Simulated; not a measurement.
## Ti₃In: what symmetry allows forces and stress to be

```
CELL_PARAMETERS angstrom
4.29480 0.00000 0.00000
0.00000 4.04376 -0.05445
0.00000 -0.05445 4.04704
ATOMIC_POSITIONS crystal
Ti 0.00000 0.53656 0.48808
Ti 0.50000 0.07529 0.49301
Ti 0.50000 0.42411 0.01421
In 0.00000 0.96404 0.00469
```

Computed with an electronic-structure code, DFT PBE, scalar-relativistic, plane waves, PAW.

Settings: cutoff 420 eV, Γ-centred mesh 8×10×10 on the computed 4-atom cell, Gaussian smearing of 0.10 eV; no spin polarisation.

This distorted cell has space group Pm, with 2 operations.

Problem. Without a calculation: in which directions can each atom feel a force?

Solution. A force must be left unchanged by every operation that keeps its atom in place, so it lies in the space that those operations leave fixed. Atoms that the group maps onto each other feel forces of one size.
| atom | site symmetry | operations at the site | equivalent to atom | allowed force (Cartesian) |
| --- | --- | --- | --- | --- |
| Ti1 | m | 2 | 1 | in the plane normal to (1.00, 0.00, 0.00) |
| Ti2 | m | 2 | 2 | in the plane normal to (1.00, 0.00, 0.00) |
| Ti3 | m | 2 | 3 | in the plane normal to (1.00, 0.00, 0.00) |
| In4 | m | 2 | 4 | in the plane normal to (1.00, 0.00, 0.00) |

That leaves 8 independent force components of 12, tied by 2 conditions that the forces sum to zero, so 6 remain. A relaxation in this cell that keeps the symmetry moves the atoms in these directions alone.

Problem. And the stress tensor?

Solution. It must be invariant under the point group, which leaves 4 independent components: xz, xy vanish.

Problem. Do the computed values obey this?

Solution. Yes. Forces (eV/Å):
```
Ti1  0.000 -2.190  0.501
Ti2  0.000 -1.889  0.386
Ti3  0.000  2.796 -0.555
In4  0.000  1.283 -0.333
```

Stress (GPa, compression positive, xx yy zz yz xz xy): 1.66 7.56 15.31 0.65 0.00 0.00. The program imposes the same operations on density, forces and stress, so this confirms the analysis and is no independent test of the calculation.

Cost: the PBE single point behind this (4 atoms in its input) took 33 s (wall time) on one thread (processor not recorded). The program was a development build.
